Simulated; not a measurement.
Input for the program (plane-wave DFT, PAW):

```yaml
crystal:
  lattice:
    - [2.80048525, -2.508637645, 0.0]
    - [2.80048525, 2.508637645, 0.0]
    - [0.0, 0.0, 5.18134509]
  atoms:
    - { symbol: H, position: [0.9196144946, 0.0803855054, 0.8278144393] }
    - { symbol: H, position: [0.0803855054, 0.9196144946, 0.3278144393] }
    - { symbol: Cl, position: [0.7422981652, 0.2577018348, 0.0021855607] }
    - { symbol: Cl, position: [0.2577018348, 0.7422981652, 0.5021855607] }
basis:
  ecutwfc: 420
kpoints:
  mp_grid: { grid: [6, 6, 4] }
hamiltonian:
  xc: pbe
scf:
  occupations: { method: gaussian, width: 0.02 }
output:
  forces: true
  stress: true
  eigenvalues: true
  populations: true
```

Launched with
```bash
dft run input.yaml --threads 1 --pin off --max-ram 1331MiB --backend cpu --events-out ev --progress --plain --runs-dir out
```

Theory: DFT PBE, scalar-relativistic, plane waves, PAW.

From the run's log, abridged (final results; tables in files aren't shown):

```
SCF 1 converged in 6 iterations: F = -2192.620939 eV  dr2 = 8.68e-10
SCF converged after 6 iterations
Free energy (F): -2192.620939 eV
Harris-Foulkes:  -2192.620939 eV  (|F-HF|=3.36e-10)
Internal energy: -2192.620939 eV  (E = F + TS)
E sigma→0 (E₀):  -2192.620939 eV
Fermi energy:    1.988216 eV
--- Per-component energies (eV) ---
  E_band       = -96.213391
  E_kinetic    = 348.342911
  E_local      = -609.056139  (includes V_loc(G=0)·N_el)
  E_nonlocal   = 60.708874
  E_hartree    = 182.240243
  E_xc         = -231.026327
  E_vxc        = -265.571439  (∫ρ·V_xc dr)
  E_paw        = -1319.747959  (= ΣΔE_a)
  E_vpaw       = 4.883727  (= ΣTr[D̂ρ^β])
  E_aug_tail   = -0.002116  (compensation charges beyond the density's cutoff)
  E_ewald      = -624.080425
  E_smearing   =  0.000000  (= −TS)
--- Forces (eV/Å), atoms counted from 1 ---
  atom   1  H      0.00000000    -0.81593888    -0.82759497
  atom   2  H      0.00000000     0.81593888    -0.82759497
  atom   3  Cl     0.00000000     0.70649894     0.82758829
  atom   4  Cl     0.00000000    -0.70649894     0.82758829
--- Stress (GPa, compression-positive) ---
        1.774383       0.000000       0.000000
        0.000000       4.214415       0.000000
        0.000000       0.000000       4.444860
  P = ⅓ Tr σ = 3.4779 GPa (34.779 kbar)
--- Band table (eV; the first three rows and the last of 39) ---
  k-point 0: bands = ["-15.4365", "-14.7173", "-5.8530", "-5.0509", "-1.6235", "-1.4429", "-1.3544", "-0.8953", "4.8717", "6.4605", "7.0791", "8.3936"]
  k-point 1: bands = ["-15.3398", "-14.8324", "-5.6886", "-5.1074", "-1.7352", "-1.5933", "-1.3658", "-0.9787", "5.6101", "6.9128", "7.4016", "8.7036"]
  k-point 2: bands = ["-15.0953", "-15.0953", "-5.3429", "-5.3429", "-1.8292", "-1.8292", "-1.1755", "-1.1755", "6.9969", "6.9969", "8.3164", "8.3164"]
  k-point 38: bands = ["-14.8482", "-14.8482", "-5.5209", "-5.5209", "-2.3169", "-2.3169", "-2.1135", "-2.1135", "6.6721", "6.6721", "8.8487", "8.8487"]
--- Löwdin populations: 4 sites ---
  site symbol q [e]
     0      H      0.7360
     1      H      0.7360
     2     Cl      7.1838
     3     Cl      7.1838
  spilling = 0.010014 (of n_electrons = 16.000000)
```

The calculation finished and met its thresholds.

The cell holds molecules, and where no dispersion correction was added their binding is poorly described.

Run time: the PBE single point behind this (4 atoms in its input) took 4.1 s of wall time on one thread (processor not recorded). The program was a development build.
